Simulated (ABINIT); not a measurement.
The system is SiO2.

```
Si O
1.0
     4.91497    0.00000    0.00000
    -2.45748    4.25649    0.00000
     0.00000    0.00000    5.43130
Si O
3 6
Direct
  0.46891 0.00000 0.33333
  0.00000 0.46891 0.66667
  0.53109 0.53109 0.00000
  0.85583 0.58661 0.88178
  0.73078 0.14417 0.54844
  0.41339 0.26922 0.21511
  0.14417 0.73078 0.45156
  0.58661 0.85583 0.11822
  0.26922 0.41339 0.78489
```

The cell comes from a database or a generator and needn't be the stable form of this composition.

Base run:

```yaml
Program: ABINIT 10.8.3 (patched build)
Functional: PBE
Potentials_or_basis: JTH PAW PBE v2.0
Cutoff: 626 eV
k_mesh: 6 × 6 × 5
Occupations: fermi-dirac, width 0.05 eV
Spin: no spin polarisation
```

Its results: band gap on the k mesh 5.93 eV, indirect (least direct gap 6.23 eV); pressure 3.5 GPa; largest force 0.146 eV/Å.

Question: The run is repeated on the same cell with these changes: functional from PBE to PBEsol. What comes out?

Answer: Band gap on the k mesh 5.81 eV, indirect (least direct gap 6.12 eV); pressure 0.9 GPa; largest force 0.054 eV/Å.

PBEsol binds more tightly than PBE, so the same cell stands under less pressure.

Caveats: an odd mesh through Γ misses points on the zone boundary, where band edges often lie (some runs); the PAW data sets were made with another functional, which shifts forces and pressure a little (some runs).

Not every run made on this cell is shown here.

Wall times with 9 atoms in the input: PBE single point, 2.9 min; PBEsol band structure, 10 min. They ran on one thread of Arm Neoverse V2. Launch command: `abinit run.abi > log 2>&1`. Each time covers all that its run computed. The hosts were shared with other jobs.
